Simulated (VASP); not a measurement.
A run of VASP 6.6.1:

The input INCAR:

```
SYSTEM = InGaP2
ALGO = Fast ; EDIFF = 1E-6
ENCUT = 520 ; GGA = PS
ISIF = 2 ; ISMEAR = 0
ISYM = 0 ; LASPH = .True.
LCHARG = .True. ; LELF = .True.
LREAL = Auto ; LVHAR = .True.
LWAVE = .False. ; NBANDS = 86
NELM = 100 ; PREC = Accurate
SIGMA = 0.1
```

File KPOINTS:

```
Automatic mesh
0
Gamma
  2 2 2
  0.5 0.5 0.5
```

Contents of POSCAR:

```
InGaP2
1.0
    4.0547435302      7.0230218060      0.0000000000
    8.1094870604      0.0000000000      0.0000000000
    4.0547435302      2.3410072687     -6.6343427726
In Ga P
4 4 8
Direct
    0.5002470000      0.5002470000      0.4992590000
    0.5002470000      0.0002470000      0.4992590000
    0.0002470000      0.5002470000      0.4992590000
    0.0002470000      0.0002470000      0.4992590000
    0.0002190000      0.0002190000      0.9993430000
    0.0002190000      0.5002190000      0.9993430000
    0.5002190000      0.0002190000      0.9993430000
    0.5002190000      0.5002190000      0.9993430000
    0.1195750000      0.1195750000      0.6412750000
    0.1195750000      0.6195750000      0.6412750000
    0.6195750000      0.1195750000      0.6412750000
    0.6195750000      0.6195750000      0.6412750000
    0.6299580000      0.6299580000      0.1101260000
    0.6299580000      0.1299580000      0.1101260000
    0.1299580000      0.6299580000      0.1101260000
    0.1299580000      0.1299580000      0.1101260000
```

Potentials or basis: VASP PAW PBE potentials, release 64 (In_d, Ga_d, P).

Launch:

```bash
$ cat potpaw_PBE.64/In_d/POTCAR potpaw_PBE.64/Ga_d/POTCAR potpaw_PBE.64/P/POTCAR > POTCAR
$ mpirun -np 1 vasp_std > vasp.out
```

Hardware: 1 thread of Intel(R) Xeon(R) 6975P-C (Granite Rapids), on a shared host.

Task: Estimate the wall time of this run.

Result: Run time: 7.4 min on 1 thread of Intel(R) Xeon(R) 6975P-C (Granite Rapids), on a shared host, peak memory 0.63 GiB. Counts: scf iterations 24, k points 12.
